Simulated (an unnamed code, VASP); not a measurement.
# B32P31 (V_P) in two plane-wave programs, part 2 of 2

One calculation is typed for both programs; each brings its own data sets. How far apart do they land? Of the first pair: The structure shown is the start of the unnamed-code relaxation below; VASP solves that cell, so the two are compared at the walk's first step.

VASP 6.6.1 and the unnamed code.

So far. Step 3 (VASP: single point, r2SCAN, start cell, pair 1): The run ends at a pressure of 1.44 GPa, with forces up to 2.0 eV/Å.

### Step 4. Differences

Known differences besides the potentials themselves: VASP starts from the moments at which the unnamed code ended; VASP keeps PBE cores, the unnamed code makes them for the functional; fixed occupations in the unnamed code, narrow Gaussian smearing in VASP; the cutoff is 500 eV in the unnamed code and 460 eV in VASP (PREC = Accurate, projectors in real space). Total energies have different zeros and are not compared.

Forces on 9 of the 63 atoms, those with the largest forces and the largest differences (eV/Å; atoms numbered as in POSCAR):

```tsv
atom	unnamed code x, y, z	VASP x, y, z
B8	-0.233, -0.521, 0.686	-0.254, -0.544, 0.711
B15	-1.192, 0.985, -0.578	-1.216, 1.008, -0.598
B29	0.710, -0.822, -0.825	0.733, -0.841, -0.848
P37	1.774, -0.779, 0.300	1.777, -0.776, 0.290
P42	0.205, 0.860, 1.439	0.200, 0.860, 1.443
P49	-1.763, 0.775, -0.033	-1.759, 0.779, -0.032
P51	0.708, 0.500, -1.712	0.703, 0.504, -1.711
P52	-0.918, -1.252, -0.865	-0.910, -1.253, -0.864
P57	1.635, 0.992, -0.498	1.631, 0.987, -0.500
```

The forces differ by 6.4 meV/Å r.m.s., which is 0.8 % of the r.m.s. force of 0.755 eV/Å (both taken over all components). Moments aren't recorded for both runs of this pair, so they may hold unlike magnetic states. The cell carries a charge of -1 e against a uniform background, so its pressure also hangs on how the neutralising background is counted, and in a defect's cell a gap may be the spacing between its levels.

### Step 5. The unnamed code: relaxation, r2SCAN

This run makes the geometry at which the two programs are then compared.

The structure compared here is the end of the unnamed-code relaxation.

This is the run of step 2 again, met here at its other cell.

### Step 6. VASP: single point, r2SCAN, relaxed atoms in a fixed cell, pair 2

The same cell, functional and mesh now go to VASP, with its own data sets.

Contents of INCAR:

```
SYSTEM = B32P31
PREC = Accurate
ENCUT = 460
EDIFF = 1E-06
NELM = 200
ISMEAR = 0
SIGMA = 0.01
LREAL = Auto
ALGO = Normal
METAGGA = R2SCAN
LASPH = .TRUE.
NELECT = 252
NBANDS = 176
ISPIN = 2
MAGMOM = 0 0.02 0.03 0 0.03 0.01 0.01 0.27 0.02 0 0.01 0.02 0.01 0.02 0.25 0.01 -0.01 0.01 0 -0.01 0.01 -0.15 -0.01 0 0 0.02 0.02 0 0.25 0.01 0 0.02 -0 -0 -0 -0 -0 -0 0 -0 -0 -0 0.01 -0 -0 -0 -0 -0 -0 -0 0.01 0 0 -0 -0 -0 -0 -0 0 -0 -0 -0 0.01
LORBIT = 11
LWAVE = .FALSE.
LCHARG = .FALSE.
ISIF = 2
ISYM = 0
NUPDOWN = 2
GGA_COMPAT = .FALSE.
LMIXTAU = .TRUE.
NCORE = 2
```

Contents of POSCAR:

```
B32P31
1.0
    9.0727416400      0.0000000000      0.0000000000
    0.0000000000      0.0000000000     -9.0727416400
    0.0000000000      9.0727416400      0.0000000000
B P
32 31
Direct
    0.9995138643      0.0001077796      0.0001404581
    0.9992530106      0.2506741036      0.2500151971
    0.2504618798      0.9995361033      0.2503266347
    0.2489275499      0.2502686543      0.0002603903
    0.9995472093      0.9995258386      0.5012746302
    0.0000375044      0.2500574538      0.7499391698
    0.2490983492      0.0000797998      0.7494748108
    0.2395456169      0.2385487349      0.4903475248
    0.9990142052      0.4990422967      0.0010833017
    0.9999767820      0.7496486348      0.2507905326
    0.2498188861      0.4991305984      0.2511900438
    0.2507518068      0.7503293910      0.0009575178
    0.0003810508      0.4991261683      0.5006181665
    0.9996699721      0.7497383059      0.7495827988
    0.2414236255      0.5075774543      0.7617383028
    0.2500727051      0.7483764842      0.5008907277
    0.4985893588      0.0006139205      0.9994684652
    0.4991270835      0.2500601033      0.2508361008
    0.7493587584      0.0000909884      0.2503082721
    0.7488592168      0.2510407576      0.9996394780
    0.4986620075      0.0000687024      0.4998982698
    0.5044588749      0.2457867080      0.7551722552
    0.7486886661      0.0006037845      0.7493779051
    0.7495118756      0.2502341730      0.4997012517
    0.4989996800      0.5001597548      0.0002653391
    0.4987669377      0.7497025600      0.2504873945
    0.7502614675      0.4990284875      0.2497972384
    0.7491614568      0.7500168327      0.9999651567
    0.5109059106      0.5074656559      0.4923442847
    0.4989370086      0.7487961277      0.7497504828
    0.7494943693      0.5001782572      0.7498317438
    0.7501361421      0.7503112015      0.5015650529
    0.1250260695      0.1252717790      0.1260282360
    0.1262431413      0.3737899921      0.3770421368
    0.3736475324      0.1260202076      0.3765485787
    0.3747738980      0.3750351717      0.1257013958
    0.1257622723      0.1260199424      0.6244675065
    0.1254136298      0.3756671692      0.8751665441
    0.3730816710      0.1282471220      0.8724730080
    0.1254882867      0.6247162248      0.1258800769
    0.1255511827      0.8748491341      0.3763452740
    0.3753462294      0.6219830863      0.3782187409
    0.3741226542      0.8755751887      0.1255134975
    0.1273583956      0.6220333785      0.6261674915
    0.1252653309      0.8749750434      0.8753506443
    0.3738596094      0.6240366353      0.8750354299
    0.3747355834      0.8747157510      0.6255455037
    0.6241556867      0.1257857510      0.1251352783
    0.6243655024      0.3756334506      0.3762308287
    0.8752689197      0.1252553400      0.3757990740
    0.8746417563      0.3747958023      0.1254313484
    0.6217310543      0.1282064848      0.6238524727
    0.6227822246      0.3761591360      0.8735638275
    0.8743445722      0.1257900737      0.8749517519
    0.8749173896      0.3750396103      0.6255793092
    0.6245148170      0.6248323469      0.1257375287
    0.6245439418      0.8749608370      0.3760631353
    0.8750592155      0.6247130829      0.3762789481
    0.8748203565      0.8750619200      0.1256252145
    0.6242228537      0.6240278306      0.6247023467
    0.6237850053      0.8753064249      0.8745926522
    0.8749620546      0.6248474802      0.8753248129
    0.8747120170      0.8755711439      0.6249173287
```

Contents of KPOINTS:

```
Points of the shifted mesh
1
Reciprocal
 0.2500000000  0.2500000000  0.2500000000 1
```

PAW data sets: B and P (PBE family, release 64).

The run is started by

```sh
$ mpirun -np 8 vasp_std
```

Numbers of over 12 decimals in the logs are rounded to 6 here.

The log of the run:

```text
[banner, memory and clock lines left out]
running    8 mpi-ranks, on    1 nodes
[...]
[... a notice as in an earlier step ...]

 LDA part: xc-table for (None), standard interpolation
 POSCAR, INCAR and KPOINTS ok, starting setup
[...]
entering main loop
       N       E                     dE             d eps       ncg     rms          rms(c)
DAV:   1     0.606380958601E+03    0.60638E+03   -0.10594E+05   704   0.120E+03
DAV:   2    -0.513620578773E+03   -0.11200E+04   -0.10519E+04   848   0.217E+02
DAV:   3    -0.587786547892E+03   -0.74166E+02   -0.72948E+02   864   0.523E+01
DAV:   4    -0.589552759783E+03   -0.17662E+01   -0.17537E+01   912   0.833E+00
DAV:   5    -0.589594800931E+03   -0.42041E-01   -0.41944E-01   864   0.125E+00BRMIX: very serious problems
 the old and the new charge density differ
 old charge density:   251.00000 new  252.00000
    0.445E+01
DAV:   6    -0.560235399728E+03    0.29359E+02   -0.32805E+01   784   0.111E+01    0.271E+01
DAV:   7    -0.523006640584E+03    0.37229E+02   -0.83662E+00   872   0.619E+00    0.532E+00
DAV:   8    -0.527879702546E+03   -0.48731E+01   -0.10532E+01   760   0.751E+00    0.255E+00
DAV:   9    -0.530977807030E+03   -0.30981E+01   -0.16795E+00   792   0.360E+00    0.141E+00
[...]
DAV:  18    -0.531006152100E+03   -0.27679E-05   -0.10907E-06   496   0.277E-03    0.165E-03
DAV:  19    -0.531006153162E+03   -0.10618E-05   -0.38680E-07   472   0.175E-03    0.775E-04
DAV:  20    -0.531006153279E+03   -0.11720E-06   -0.79854E-08   440   0.732E-04
   1 F= -.53100615E+03 E0= -.53100615E+03  d E =-.172187E-11  mag=     2.0000
```

From OUTCAR (step 6):

```text
  FREE ENERGIE OF THE ION-ELECTRON SYSTEM (eV)
  ---------------------------------------------------
  free  energy   TOTEN  =      -531.0061532792 eV

  energy  without entropy=     -531.0061532792  energy(sigma->0) =     -531.00615328

 magnetization (x)
# of ion       s       p       d       tot
------------------------------------------
    1        0.000   0.001   0.000   0.001
    2        0.007   0.016   0.000   0.023
    3        0.009   0.020   0.000   0.029
    4        0.001   0.004   0.000   0.006
    5        0.009   0.020   0.000   0.029
    6        0.002   0.008   0.000   0.011
    7        0.001   0.004   0.000   0.006
    8        0.052   0.274   0.000   0.326
    9        0.005   0.021   0.000   0.026
   10        0.001   0.002   0.000   0.002
   11        0.003   0.009   0.000   0.011
   12        0.007   0.019   0.000   0.026
   13        0.003   0.009   0.000   0.011
[...]
--------------------------------------------------
tot          0.183   0.753   0.000   0.936

[... 1 part as in an earlier step ...]
```

The run ends at a pressure of 1.64 GPa, with forces up to 0.042 eV/Å.

### Step 7. Side by side

What differs besides the data sets and the points named for the pairs above, as far as they apply: site moments are counted in spheres of each program's own size. Total energies have different zeros and are not compared.

Compared:

```tsv
quantity	unnamed code	VASP	difference
total moment, fixed by the input (μB)	2.00	2.00	0.00
moment on B8 (μB)	0.27	0.33	-0.05
moment on B15 (μB)	0.25	0.30	-0.05
moment on B29 (μB)	0.25	0.30	-0.05
moment on B22 (μB)	-0.15	-0.19	+0.03
```

The largest component of a force difference here is 22 meV/Å. The cell carries a charge of -1 e against a uniform background, so its pressure also hangs on how the neutralising background is counted, and in a defect's cell a gap may be the spacing between its levels.

### Step 8. Results

| Property | Result |
| --- | --- |
| r.m.s. force difference (single point, r2SCAN, start cell, pair 1) | 0.85 % of the r.m.s. force |
| difference in moment on B8 (single point, r2SCAN, relaxed atoms in a fixed cell, pair 2) | -0.055 μB |

What this shows: The r.m.s. force difference is 0.85 % of the r.m.s. force (single point, r2SCAN, start cell, pair 1), within the 3 % picked in this series as the mark of a large difference. How closely two codes agree says nothing of how well the functional describes the real material.

[Lines on the potential files, build, host, timing and source positions are cut from VASP's logs without a mark.]

[Logs are printed without paths, hosts, clocks, repeated set-up lines and the standing remarks that a program may print on its own settings, such as how far it seeks lower states.]

[Hosts, paths, dates, database ids (printed as entryN), source tags and the programs' standing remarks are cut or masked in the printed files.]

[VASP runs that did not converge can be left out without a line of their own.]
